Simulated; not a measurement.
GdAlGa (P-6m2); U = 3 eV on Gd f, around-mean-field double counting.

```
CELL_PARAMETERS angstrom
4.44993 0.00000 0.00000
-2.22496 3.85375 0.00000
0.00000 0.00000 3.71448
ATOMIC_POSITIONS crystal
Gd 0.66667 0.33333 0.00000
Al 0.00000 0.00000 0.50000
Ga 0.33333 0.66667 0.50000
```

The geometry is a structure from the Materials Project, held fixed and not relaxed.

Settings: PBE, 8×8×8 k mesh, Fermi–Dirac smearing of 0.1 eV. PAW means the program on its default frozen-core files. Site moments are integrated in spheres about the atoms. Start moments (μB): Gd1 7. DFT+U (Dudarev's form): U = 3.0 eV on Gd f.

The self-consistent cycle went as follows.

```json
{"iteration": "1", "Harris–Foulkes energy less the last (meV)": "2305.066", "density residual (eV)": "2.2e+00", "M (μB)": "7.5309", "∫|m| (μB)": "7.6115"}
{"iteration": "2", "Harris–Foulkes energy less the last (meV)": "6252.726", "density residual (eV)": "2.2e-01", "M (μB)": "7.0194", "∫|m| (μB)": "7.1229"}
{"iteration": "3", "Harris–Foulkes energy less the last (meV)": "2849.194", "density residual (eV)": "7.2e-01", "M (μB)": "7.2393", "∫|m| (μB)": "7.3517"}
{"iteration": "4", "Harris–Foulkes energy less the last (meV)": "1726.953", "density residual (eV)": "5.1e-02", "M (μB)": "7.1303", "∫|m| (μB)": "7.2388"}
{"iteration": "5", "Harris–Foulkes energy less the last (meV)": "839.171", "density residual (eV)": "1.0e-02", "M (μB)": "7.0939", "∫|m| (μB)": "7.1981"}
{"iteration": "6", "Harris–Foulkes energy less the last (meV)": "409.029", "density residual (eV)": "3.0e-03", "M (μB)": "7.1020", "∫|m| (μB)": "7.2050"}
{"iteration": "7", "Harris–Foulkes energy less the last (meV)": "196.048", "density residual (eV)": "1.3e-04", "M (μB)": "7.0954", "∫|m| (μB)": "7.1948"}
{"iteration": "8", "Harris–Foulkes energy less the last (meV)": "101.032", "density residual (eV)": "7.6e-04", "M (μB)": "7.1016", "∫|m| (μB)": "7.1994"}
{"iteration": "9", "Harris–Foulkes energy less the last (meV)": "52.567", "density residual (eV)": "1.3e-03", "M (μB)": "7.1077", "∫|m| (μB)": "7.2046"}
{"iteration": "10", "Harris–Foulkes energy less the last (meV)": "27.250", "density residual (eV)": "1.6e-03", "M (μB)": "7.1110", "∫|m| (μB)": "7.2075"}
{"iteration": "11", "Harris–Foulkes energy less the last (meV)": "14.122", "density residual (eV)": "5.2e-04", "M (μB)": "7.1113", "∫|m| (μB)": "7.2073"}
{"iteration": "12", "Harris–Foulkes energy less the last (meV)": "7.108", "density residual (eV)": "9.6e-05", "M (μB)": "7.1099", "∫|m| (μB)": "7.2057"}
{"iteration": "13", "Harris–Foulkes energy less the last (meV)": "-0.690", "density residual (eV)": "2.4e-03", "M (μB)": "7.1196", "∫|m| (μB)": "7.2151"}
{"iteration": "14", "Harris–Foulkes energy less the last (meV)": "-0.009", "density residual (eV)": "3.7e-05", "M (μB)": "7.1125", "∫|m| (μB)": "7.2077"}
{"iteration": "15", "Harris–Foulkes energy less the last (meV)": "0.000", "density residual (eV)": "6.1e-06", "M (μB)": "7.1122", "∫|m| (μB)": "7.2073"}
{"iteration": "16", "Harris–Foulkes energy less the last (meV)": "0.000", "density residual (eV)": "7.2e-07", "M (μB)": "7.1117", "∫|m| (μB)": "7.2067"}
{"iteration": "17", "Harris–Foulkes energy less the last (meV)": "0.000", "density residual (eV)": "5.5e-08", "M (μB)": "7.1117", "∫|m| (μB)": "7.2067"}
{"iteration": "18", "Harris–Foulkes energy less the last (meV)": "0.000", "density residual (eV)": "9.1e-09", "M (μB)": "7.1117", "∫|m| (μB)": "7.2067"}
```

Site moments (μB): Gd1 7.02, Al2 -0.01, Ga3 -0.02. Cell moment 7.11 μB.

Spin–orbit coupling is left out although heavy atoms are present. With open f shells a run can end in a state that isn't the lowest. The magnetic state is the one that this cell and start allow. It needn't be the compound's measured order, which may need a larger cell or be absent.

Cost: the run behind this (3 atoms in its input) took 23 s of wall time on 2 threads of Arm Neoverse V1, with a peak memory of 0.54 GiB. The command was `dft run input.yaml --threads 2 --pin off --max-ram 6144MiB --backend cpu --events-out ev --progress --plain --runs-dir out`. The host was shared, and the program was a development build.
